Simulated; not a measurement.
**Settings and field gradients in NaH₃O₂**

Cell: a computed structure from the Materials Project (it need not be an observed phase), atoms as given.

Space group Pbca (No. 61); a = 6.0018, b = 11.2530, c = 6.1165 Å.

```csv
site,Wyckoff,site symmetry,x,y,z
Na,8c,1,0.6996,0.5559,0.8581
H9,8c,1,0.8727,0.7132,0.5679
H17,8c,1,0.4317,0.8656,0.7166
H25,8c,1,0.6015,0.6300,0.4310
O33,8c,1,0.5561,0.1188,0.1215
O34,8c,1,0.8537,0.8709,0.0363
```

One atom of each set is listed.

Reference run. Method: Kohn–Sham DFT, PBE, plane waves and PAW, scalar-relativistic, 420 eV cutoff, Γ-centred 4×2×4 k-points, Fermi–Dirac smearing 0.02 eV.

It gives V_zz (10²¹ V/m²) O34 10.83 (η 0.03), H9 3.99 (η 0.01), Na 0.85 (η 0.74), among others. Each of these runs changes the input as listed (caps on SCF iterations aside):

A. hamiltonian.xc: pbe → r2scan; total_charge: not typed → -1
B. scf.n_extra_bands: not typed → 16; scf.mixing.algorithm: not typed → broyden; scf.mixing.beta: not typed → 0.7

(1) How does each run end, and how far do the gradients move?

Answers

(1) 

```json
{"run": "A", "O34 V_zz (η)": "11.14 (0.03)", "H9 V_zz (η)": "3.89 (0.01)", "Na V_zz (η)": "0.86 (0.80)", "largest change of a gradient tensor, all atoms": "0.36", "note": "converged; another functional; cutoff taken 500 eV; cell charge -1 on a uniform background; no gap left; odd number of electrons without spin polarisation"}
{"run": "B", "O34 V_zz (η)": "10.83 (0.03)", "H9 V_zz (η)": "3.99 (0.01)", "Na V_zz (η)": "0.85 (0.74)", "largest change of a gradient tensor, all atoms": "0.00", "note": "converged"}
```

Run A moves them most, on O33 (V_zz from 10.32 to 10.57); against its own size the tensor moves most on Na among sites above 0.3 (by 0.04, V_zz from 0.85 to 0.86).

Run A changes hamiltonian.xc, total_charge together, so the table can't tell their shares apart.

On the reference run: The largest force is 0.3 eV/Å, so the atoms aren't at the calculated equilibrium and relaxing them would move these values. The lattice is static: at room temperature water may turn and average the couplings of its hydrogen.

Cost: 3 timed runs behind this (inputs of 48 atoms) took 97 s to 3.9 min of wall time each, on one thread of Arm Neoverse V1. Launch command: `dft run input.yaml --threads 1 --pin off --max-ram 3072MiB --backend cpu --events-out ev --progress --plain --runs-dir out`. The hosts were shared, and the program was a development build.
